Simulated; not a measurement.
C:

```
CELL_PARAMETERS angstrom
2.52210 0.00000 0.00000
-1.26105 2.18420 0.00000
0.00000 0.00000 8.23710
ATOMIC_POSITIONS crystal
C 0.66667 0.33333 0.84375
C 0.33333 0.66667 0.34375
C 0.66667 0.33333 0.65625
C 0.33333 0.66667 0.15625
C 0.00000 0.00000 0.90625
C 0.00000 0.00000 0.40625
C 0.00000 0.00000 0.59375
C 0.00000 0.00000 0.09375
```

This is a hexagonal form of diamond, not graphite.

Base run:

```yaml
Program: an electronic-structure code
Functional: PBEsol
Potentials_or_basis: all-electron LAPW, scalar-relativistic
Cutoff: 411 eV
Density_cutoff: 1642 eV
Basis_error_allowed: 0.002 eV/atom
k_mesh: 12 × 12 × 4
Occupations: fermi-dirac, width 0.05 eV
Spin: no spin polarisation
```

Its results: band gap on the k mesh 4.28 eV, indirect (least direct gap 5.13 eV); pressure -4.3 GPa; largest force 0.329 eV/Å.

Task: After a change of settings the same cell gave: band gap on the k mesh 4.38 eV, indirect (least direct gap 5.14 eV); pressure -12.4 GPa; largest force 0.331 eV/Å. Which change was it?
A. functional from PBEsol to LDA
B. functional from PBEsol to PBE; basis error allowed from 0.002 eV/atom to 0.001 eV/atom
C. functional from PBEsol to r2SCAN

Result: A.

LDA binds more tightly than PBEsol, so the same cell stands under less pressure.

Not every run made on this cell is shown here.

Wall-clock times with 8 atoms in the input: PBEsol band structure, 8.4 s; LDA band structure, 8.5 s; r2SCAN band structure, 9 s; PBE single point, 20 s. They ran on 4 threads of Intel Xeon Platinum 8488C (Sapphire Rapids) or Intel Xeon at 2.5 GHz (Skylake/Cascade Lake). The times give a sense of scale, and aren't a controlled comparison. The hosts were shared, and the program was a development build.
